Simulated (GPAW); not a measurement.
The system is MgSi.

```
CELL_PARAMETERS angstrom
2.90839 0.00000 0.00000
0.00000 2.90839 0.00000
0.00000 0.00000 4.10343
ATOMIC_POSITIONS crystal
Si 0.50000 0.50000 0.50000
Mg 0.00000 0.00000 0.00000
```

The cell comes from a database or a generator and needn't be the stable form of this composition.

```yaml
Program: GPAW 26.7.0
Task: relaxation of cell and atoms
Functional: PBEsol
Dispersion: D3(BJ)
Potentials_or_basis: PAW data sets generated in the run's folder for this functional
Cutoff: 800 eV
Basis: pw
k_mesh: 8 × 8 × 6
Occupations: fermi-dirac, width 0.05 eV
Spin: no spin polarisation
```

At the start: pressure -4.9 GPa; volume 17.35 Å³/atom.

How do energy, volume and symmetry change on relaxing?

Over 4 steps the energy falls by 22.0 meV/atom and the volume is 16.16 Å³/atom (-6.9 %); space group P4/mmm (No. 123, to 0.05 Å).

Step by step:
| step | energy change (eV) | largest force (eV/Å) | pressure (GPa) | volume (Å³) |
| --- | --- | --- | --- | --- |
| 1 | 0.0000 | 0.0000 | -4.90 | 34.71 |
| 2 | -0.0126 | 0.0000 | -4.23 | 34.32 |
| 3 | -0.0436 | 0.0000 | 0.45 | 32.13 |
| 4 | -0.0440 | 0.0000 | -0.05 | 32.33 |

Final structure:
```xyz
2
Lattice="2.8568 0.0000 0.0000 0.0000 2.8568 0.0000 0.0000 0.0000 3.9613" Properties=species:S:1:pos:R:3 pbc="T T T"
Si    1.4284    1.4284    1.9806
Mg    0.0000    0.0000    0.0000
```

Caveat: the real-space grid changes only in steps as the cell moves; pairwise dispersion overbinds metals, which lowers pressure and volume.

Time and hardware: the PBEsol+D3(BJ) cell relaxation behind this (2 atoms in its input) took 58 s on one thread of Arm Neoverse V2. The host was shared with other jobs.
